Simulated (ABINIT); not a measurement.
Runs of ABINIT 10.8.3 (patched build) on SiO2. It takes space group P4_2/mnm (No. 136, tetragonal). Conventional cell: a = 4.233 Å, b = 4.233 Å, c = 2.693 Å, α = 90.00°, β = 90.00°, γ = 90.00°. Around Si (site symmetry mmm) lie 6 O at 1.78 to 1.84 Å. O (site symmetry m2m) is surrounded by 3 Si at 1.78 to 1.84 Å. The cell comes from a database or a generator and needn't be the stable form of this composition.

```csv
task,level,potentials or basis,cell,k mesh,cell freedom (optcell),cutoff smearing ecutsm (Ha),optimiser (ionmov),force stop (Ha/bohr),gap on the mesh (eV),pressure (GPa),largest force (eV/Å)
band structure,LDA,JTH PAW LDA v2.0,as given,6 × 6 × 10,-,-,-,-,4.95,-15.8,0.18
relaxation of cell and atoms,PBEsol,JTH PAW PBE v2.0,relaxed,5 × 5 × 8,2,0.5,2,0.0002,(a),0.0,-
band structure,PBE,JTH PAW PBE v2.0,as given,6 × 6 × 10,-,-,-,-,4.99,-2.4,0.07
single point,PBE,JTH PAW PBE v2.0,"atoms moved at random, drawn with an rms of 0.05 Å",6 × 6 × 10,-,-,-,-,4.87,-3.0,1.30
single point,PBE,JTH PAW PBE v2.0,as given,6 × 6 × 10,-,-,-,-,4.99,-2.4,0.07
```

Alike in all rows: no spin polarisation; cutoff (eV) 626; smearing fermi-dirac 0.05 eV.

Question: Estimate the missing entries.

Answer: (a) 5.44.

Caveats: the atomic spheres overlap (some runs); the PAW data sets were made with another functional, which shifts forces and pressure a little (some runs).

A k mesh can miss the band edges.

Wall times with 6 atoms in the input: LDA band structure, 3.3 min; PBE single point (2 runs), 1.7 to 5.2 min each; PBEsol cell relaxation, 3.9 min; PBE band structure, 4.1 min. They ran on one thread of Arm Neoverse V2 or Intel Xeon Platinum 8375C (Ice Lake). Launch command: `abinit run.abi > log 2>&1`. Each time covers all that its run computed. The hosts were shared, so the times are rough.
